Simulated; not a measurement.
AgCl: stiffness from a series of strains

```yaml
crystal:
  lattice:
    - [0.00000, 2.77315, 2.77315]
    - [2.77315, 0.00000, 2.77315]
    - [2.77315, 2.77315, 0.00000]
  atoms:
    - { symbol: Ag, position: [0.50000, 0.50000, 0.50000] }
    - { symbol: Cl, position: [0.00000, 0.00000, 0.00000] }
```

Atom numbers follow the list: Ag1, Cl2.

The cell comes from COD entry 9011666, which wasn't checked; take it as a given geometry.

All numbers below come from DFT, LDA, all-electron LAPW, scalar-relativistic.

Sampling and basis: a Γ-centred 8×8×8 k mesh, Fermi–Dirac smearing of 0.02 eV, basis error target 0.5 meV/atom, no spin polarisation.

The strain is applied along the Cartesian axes of the cell as listed (the other components stay zero). Fractional coordinates are held (clamped ions).

σ is the change of stress from the unstrained cell, whose pressure is -5.56 GPa (positive in compression); in σ tension is positive, so slopes are stress–strain coefficients at that pressure.

Only quantities that a quadratic follows smoothly over the whole series are listed; rougher ones are left out.

```tsv
εzz	σzz (GPa)	σxx (GPa)
-0.0300	-1.67	-1.22
-0.0200	-1.01	-0.79
0.0000	0.00	0.00
0.0100	0.38	0.35
0.0200	0.68	0.68
0.0300	0.92	0.98
```

Task: Fit the series and read off the stiffness at zero strain.

Result: Least-squares fits y = p0 + p1 x + p2 x² to the rows give σzz (GPa): p1 = 42.9, p2 = -410; σxx (GPa): p1 = 36.7, p2 = -130. So C11 = 43 GPa and C12 = 37 GPa, which gives B = (C11 + 2 C12)/3 = 39 GPa.

Task: One run, at εzz = -0.0100, is withheld. Predict its row.

Result: The fits give -0.47, -0.38; the run gave -0.46, -0.38.

Cost: 7 timed runs behind this (inputs of 2 atoms) took 12 to 14 s of wall time each (median 14 s), on one thread of Arm Neoverse V1. Launch command: `dft run input.yaml --threads 1 --pin off --max-ram 3072MiB --backend cpu --events-out ev --progress --plain --runs-dir out`. The hosts were shared, and the program was a development build.
